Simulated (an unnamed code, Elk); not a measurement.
# Core levels of LaSb

```yaml
crystal:
  lattice:
    - [0.00000, 3.24500, 3.24500]
    - [3.24500, 0.00000, 3.24500]
    - [3.24500, 3.24500, 0.00000]
  atoms:
    - { symbol: La, position: [0.00000, 0.00000, 0.00000] }
    - { symbol: Sb, position: [0.50000, 0.50000, 0.50000] }
```

Atom numbers follow the list: La1, Sb2.

The cell is COD entry 1537613, as deposited and not checked against the literature; nothing was relaxed.

All numbers below come from DFT, PBE, all-electron APW+lo, Dirac cores, scalar-relativistic bands (Elk 11.2.3 with local patches).

Settings: a Γ-centred 9×9×9 k mesh, Fermi–Dirac smearing of 0.0816 eV, R·Kmax = 8 on the mean sphere radius, lmax = 10, no spin polarisation; local orbitals for empty d or f shells were added to the species files; the unnamed code's LAPW agrees with Elk's plain run of this crystal in finding no gap (where the two part, Elk's levels and gaps are left out).

Levels are Kohn–Sham eigenvalues in eV below the Fermi level. Cores are solved by the Dirac equation on point nuclei, without Breit or QED terms; the bands are scalar-relativistic. These are initial-state values: measured binding energies are usually larger (except deep s levels of the heaviest atoms), while splittings and shifts carry over better.

La1 (sphere radius 2.80 bohr, 54.52 e inside): 1s 38713.3, 2s 6154.6, 2p1/2 5803.7, 2p3/2 5390.6, 3s 1310.97, 3p1/2 1163.13, 3p3/2 1082.61, 3d3/2 823.80, 3d5/2 806.57, 4s 259.30, 4p1/2 204.92, 4p3/2 187.80, 4d3/2 98.70, 4d5/2 95.73
Sb2 (sphere radius 2.60 bohr, 49.18 e inside): 1s 30279.3, 2s 4601.2, 2p1/2 4304.1, 2p3/2 4052.3, 3s 897.38, 3p1/2 775.97, 3p3/2 729.50, 3d3/2 515.20, 3d5/2 505.54, 4s 142.82, 4p1/2 101.77, 4p3/2 93.19

Question: What are the spin–orbit splittings of the core shells of Sb2?

Answer: 2p 251.8 eV, 3p 46.5 eV, 3d 9.7 eV, 4p 8.6 eV.

Shifts from these values (positive: deeper below the Fermi level) under changes of the run:

| change | La1 1s (eV) | La1 4d5/2 (eV) | Sb2 1s (eV) | Sb2 4p3/2 (eV) |
| --- | --- | --- | --- | --- |
| volume scaled by 1.03 | +0.14 | +0.13 | +0.01 | 0.00 |
| functional PBEsol | ? | -0.13 | -15.62 | ? |

Question: What belongs in the row "functional PBEsol", column "Sb2 4p3/2 (eV)"?

Answer: -0.17.

Question: What belongs in the row "functional PBEsol", column "La1 1s (eV)"?

Answer: -17.96.

Wall times with 2 atoms in the input: unnamed code, 22 s, on one thread of Arm Neoverse N1 or Arm Neoverse V2 (where recorded). Time covers all that its run computed. Some hosts were shared, and the unnamed code was a development build.
